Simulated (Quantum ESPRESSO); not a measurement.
Cd2SeS under changes of volume

One of the cells (28.023 Å³/atom); the others are scaled copies at fixed shape and fractional positions:

```
CELL_PARAMETERS angstrom
4.29765 0.00000 0.00000
-2.14883 3.72188 0.00000
0.00000 0.00000 7.00787
ATOMIC_POSITIONS crystal
Cd 0.33333 0.66667 0.00964
Cd 0.00000 0.00000 0.49023
Se 0.33333 0.66667 0.62575
S 0.00000 0.00000 0.12238
```

The cell comes from a database or a generator and needn't be the stable form of this composition.

| Item | Value |
| --- | --- |
| Program | Quantum ESPRESSO 7.5 |
| Functional | PBEsol |
| Potentials or basis | GBRV 1.5 PBEsol |
| Cutoff | 612 eV |
| Density cutoff | 4898 eV |
| k mesh | 7 × 7 × 4 |
| Occupations | fermi-dirac, width 0.05 eV |
| Spin | no spin polarisation |

```csv
volume (Å³/atom),energy over the lowest point (meV/atom),pressure (GPa),gap on the mesh (eV)
26.342,0.00,0.4,0.66
26.902,0.75,-0.8,0.62
27.463,?,?,?
28.023,13.31,-2.7,0.54
28.584,24.31,-3.6,0.49
29.144,37.99,-4.3,0.45
29.705,54.03,-4.9,0.42
```

What does the run at 27.463 Å³/atom give?

Energy over the lowest point 5.33 meV/atom; pressure -1.8 GPa; gap on the mesh 0.58 eV.

Worked out: A Birch-Murnaghan fit of order 3 (a polynomial in V^(-2/3)) to the other rows has its minimum at 26.52 Å³/atom with B0 = V·E''(V) = 56 GPa and B' = 4.7 at fixed shape and positions, which overstates the stiffness. It gives 5.33 meV/atom at 27.463 Å³/atom, against the run's 5.33, and -dE/dV = -1.8 GPa, against -1.8. A straight line through the other rows of the gap, of slope -2.04 eV per unit of ln V (its deformation potential), gives 0.58 eV, against the run's 0.58.

Energies are extrapolated to zero smearing.

Spin-orbit coupling on Cd, Se is left out.

Timing: 7 timed runs behind this (PBEsol single point; inputs of 4 atoms) took 46 to 49 s of wall time each (median 49 s), on 2 MPI ranks of Arm Neoverse V1. Launch command: `OMP_NUM_THREADS=1 mpirun -n 2 pw.x -nk 2 -in pw.in > pw.out`. The hosts were shared, so the times are rough.
